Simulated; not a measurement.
# Which way does SnO2 + ZrS2 ⇌ SnS2 + ZrO2 run?

Plane-wave DFT with scalar-relativistic PAW potentials, cutoff 420 eV, Γ-centred meshes chosen by cell and gap, Gaussian smearing with energies taken to zero width. Every cell was relaxed (cell and atoms) in a run of its own, within the symmetry of its start. Functional: LDA.

Total energies hold large constants for each element; a whole number of eV per atom of each element is taken off below, which cancels in a balanced reaction.

| compound | lowest structure computed | structures tried | V (Å³/atom) | gap on mesh (eV) | E (eV per formula unit, common shift removed) |
| --- | --- | --- | --- | --- | --- |
| SnO2 | P4_2/mnm | 5 | 11.86 | 1.16 | -6.1814 |
| ZrS2 | P-3m1 | 1 | 21.10 | 0.47 | -6.2762 |
| SnS2 | P-3m1 | 3 | 21.73 | 1.05 | -1.8009 |
| ZrO2 | P2_1/c | 6 | 11.35 | 3.60 | -12.6457 |

Question: Work out the reaction energy at 0 K.

Answer: ΔE = E(SnS2) + E(ZrO2) − E(SnO2) − E(ZrS2) = -1.989 eV, or -192 kJ per mole of reaction (-331 meV/atom). The right side is lower: Sn takes S and Zr takes O. Pauling's electronegativities (Zr 1.33, Sn 1.96; O 3.44, S 2.58) would pair Zr with O, the most ionic bond; the result follows that. All four are computed as solids; where they are solids at ordinary conditions entropy changes little. A lower structure that wasn't tried would shift the value, and mixed crystals may lie lower than either side.

Each cell of SnS2, ZrS2 holds layers, and where no dispersion correction was added their binding is poorly described.

Time and hardware: 4 timed runs behind this (LDA cell relaxation; inputs of 3 to 12 atoms) needed 25 to 84 s of wall time each, on 1 to 8 threads of various AMD EPYC, Arm Neoverse and Intel Xeon processors. Launch command of the longest: `dft run input.yaml --threads 8 --pin off --max-ram 20480MiB --backend cpu --events-out ev --progress --plain --runs-dir out`. The hosts were shared, so the times are rough. The program was a development build.
